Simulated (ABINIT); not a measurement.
Cu2Se (Berzelianite):

```
CELL_PARAMETERS angstrom
0.00000 2.92000 2.92000
2.92000 0.00000 2.92000
2.92000 2.92000 0.00000
ATOMIC_POSITIONS crystal
Se 0.00000 0.00000 0.00000
Cu 0.50000 0.50000 0.50000
Cu 0.75000 0.75000 0.75000
```

```yaml
Program: ABINIT 10.8.3 (patched build)
Task: single point
Functional: PBE
Potentials_or_basis: JTH PAW PBE v2.0
Cutoff: 544 eV
k_mesh: 8 × 8 × 8
Occupations: fermi-dirac, width 0.05 eV
Spin: no spin polarisation
```

On this cell: largest force zero by symmetry; band gap on the k mesh none (metal or under the smearing width).

The same run follows on a disturbed copy (atoms moved at random, drawn with an rms of 0.05 Å):

```xyz
3
Lattice="0.0000 2.9200 2.9200 2.9200 0.0000 2.9200 2.9200 2.9200 0.0000" Properties=species:S:1:pos:R:3 pbc="T T T"
Se    0.0164   -0.0151   -0.0005
Cu    2.9514    2.9310    2.9280
Cu    4.3468    4.4383    4.4036
```

Q: What changes?

A: The energy (extrapolated to zero smearing) moves by +4.8 meV/atom; largest force 0.347 eV/Å; band gap on the k mesh none (metal or under the smearing width).

Forces on the atoms (eV/Å):
```
Se  -0.092  0.108  0.006
Cu  -0.141  0.137  0.073
Cu   0.233 -0.245 -0.078
```

Caveats: the run has no spin polarisation.

Of two timed runs behind this (PBE single point; inputs of 3 atoms), the shorter took 60 s of wall time and the longer 8.2 min, on one thread of Arm Neoverse V1. Launch command: `abinit run.abi > log 2>&1`. The hosts were shared with other jobs, which can slow a run.
